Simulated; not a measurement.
## Pressure series of CdTe (P6_3mc)

```yaml
crystal:
  lattice:
    - [4.63038, 0.00000, 0.00000]
    - [-2.31519, 4.01003, 0.00000]
    - [0.00000, 0.00000, 7.59333]
  atoms:
    - { symbol: Cd, position: [0.33333, 0.66667, 0.00028] }
    - { symbol: Cd, position: [0.66667, 0.33333, 0.50028] }
    - { symbol: Te, position: [0.33333, 0.66667, 0.37472] }
    - { symbol: Te, position: [0.66667, 0.33333, 0.87472] }
```

This is the zero-pressure cell under r²SCAN. Cell and atoms are relaxed by PAW (default files of the program, cutoff 500 eV, stress met within about 0.05 GPa) at each pressure, in this structure whether or not another phase would take over; P is the pressure reached, less that of this cell. Levels come from r²SCAN, PAW on the program's default frozen-core files (fitted under PBE), scalar-relativistic; k mesh 6×6×4, fixed occupations, cutoff 500 eV. Conduction levels are in eV over the valence top (at Γ), at fixed fractional wave vectors.

```csv
P (GPa),V/V₀,c/a,Γ,A ∥ z,L (oblique),M ⊥ z
-2.03,1.0594,1.6371,1.027,2.296,2.587,2.802
0.00,1.0000,1.6399,1.214,2.422,2.611,2.787
1.95,0.9573,1.6418,1.358,2.511,2.616,2.760
3.95,0.9221,1.6450,1.481,2.585,2.608,2.730
6.94,?,?,?,?,?,?
9.94,0.8456,1.6590,1.748,2.752,2.537,2.640
14.94,0.8003,1.6790,1.875,2.876,2.430,2.581
```

Q: Fit the third-order Birch-Murnaghan equation to the rows shown.

A: With f = [(V₀/V)^(2/3) − 1]/2, the normalised pressure F = P/[3f(1 + 2f)^(5/2)] is 39.4 GPa at f = -0.0189, 41.0 GPa at f = 0.0148, 41.4 GPa at f = 0.0278, 42.3 GPa at f = 0.0591, 42.9 GPa at f = 0.0801. The line F = B₀[1 + (3/2)(B′ − 4)f] gives B₀ = 40.3 GPa and B′ = 4.6.

Q: What are the volume deformation potentials and pressure coefficients of these levels at zero pressure?

A: 

```
      level  dE/dlnV (eV)  dE/dP = −(dE/dlnV)/B₀ (meV/GPa)  mean slope up to 2.0 GPa (meV/GPa)
          Γ         -3.32                             82.4                                73.9
      A ∥ z         -2.08                             51.6                                45.6
L (oblique)         -0.28                              6.9                                 2.7
      M ⊥ z          0.48                            -11.8                               -13.6
```

dE/dlnV is the slope of a cubic fit in ln V at V₀. The last column is read from two rows and shows how the slope bends with pressure.

Q: What belongs in the row at 6.94 GPa?

A: The fits give V/V₀ = 0.8796 and Γ = 1.633 eV. Computed: V/V₀ = 0.8798, c/a = 1.6521, Γ = 1.628, A ∥ z = 2.678, L (oblique) = 2.577, M ⊥ z = 2.686.

Keep in mind: the structure is a database entry and needn't be the stable phase; no other phase was computed; many crystals of this kind change structure within this range, and rows or crossings beyond such a change describe a metastable lattice; frozen-core PAW files fitted under PBE, their cores solved anew for the functional of the run; no spin-orbit coupling on heavy atoms; semilocal gaps are low, and the spacing of valleys can be off by tenths of an eV; levels are read at fixed fractional k, so an edge that moves off these points is missed.

Run times: 14 timed runs behind this (inputs of 4 atoms) needed 35 s to 2.7 min of wall time each (median 60 s), on one thread of Arm Neoverse V1. Launch command: `dft run input.yaml --threads 1 --pin off --max-ram 3072MiB --backend cpu --events-out ev --progress --plain --runs-dir out`. The hosts were shared with other jobs. The program was a development build.
